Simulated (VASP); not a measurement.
Set up this calculation in VASP 6.6.1, as the native input.

```yaml
Task: single point
Functional: PBE
Potentials_or_basis: VASP PAW PBE potentials, release 64 (Li_sv, H, Rh_pv)
Cutoff: 520 eV
k_mesh: 6 × 6 × 2
Occupations: gaussian, width 0.1 eV
Spin: no spin polarisation
Dipole_correction: no
Further_INCAR_settings: LREAL = Auto; ALGO = Fast; EDIFF = 1e-07; NBANDS = 42
```

The structure of Li3H4Rh lies in POSCAR:

```
Li3H4Rh
1.0
    1.8671310000     -4.4359080000      0.0000000000
    1.8671310000      4.4359080000      0.0000000000
    0.0000000000      0.0000000000      8.7666360000
Li H Rh
6 8 2
Direct
    0.1619930000      0.8380070000      0.4295720000
    0.8380070000      0.1619930000      0.5704280000
    0.1619930000      0.8380070000      0.0704280000
    0.8380070000      0.1619930000      0.9295720000
    0.4879140000      0.5120860000      0.2500000000
    0.5120860000      0.4879140000      0.7500000000
    0.9351730000      0.0648270000      0.1227810000
    0.0648270000      0.9351730000      0.8772190000
    0.9351730000      0.0648270000      0.3772190000
    0.0648270000      0.9351730000      0.6227810000
    0.6670500000      0.3329500000      0.3870080000
    0.3329500000      0.6670500000      0.6129920000
    0.6670500000      0.3329500000      0.1129920000
    0.3329500000      0.6670500000      0.8870080000
    0.7967510000      0.2032490000      0.2500000000
    0.2032490000      0.7967510000      0.7500000000
```

The cell comes from a database or a generator and needn't be the stable form of this composition.

The input as run:

INCAR

```
PREC = Accurate
ENCUT = 520
EDIFF = 1E-7
ISMEAR = 0
SIGMA = 0.1
LREAL = Auto
LASPH = T
NELM = 100
ALGO = Fast
ISIF = 2
LWAVE = F
LCHARG = T
GGA = PE
LELF = T
LVHAR = T
NBANDS = 42
```

KPOINTS

```
Automatic mesh
0
Gamma
  6 6 2
```

Potentials or basis: VASP PAW PBE potentials, release 64 (Li_sv, H, Rh_pv).

Launch:

```bash
$ cat potpaw_PBE.64/Li_sv/POTCAR potpaw_PBE.64/H/POTCAR potpaw_PBE.64/Rh_pv/POTCAR > POTCAR
$ mpirun -np 1 vasp_std > vasp.out
```

Results of the run:

```json
{"Largest force": "0.137 eV/Å", "Band gap on the k mesh": "0.68 eV, indirect (least direct gap 0.72 eV)"}
```

Run time: 19 min on 1 thread of Intel(R) Xeon(R) Platinum 8375C CPU @ 2.90GHz (Ice Lake), with other jobs on the host, peak memory 0.34 GiB.
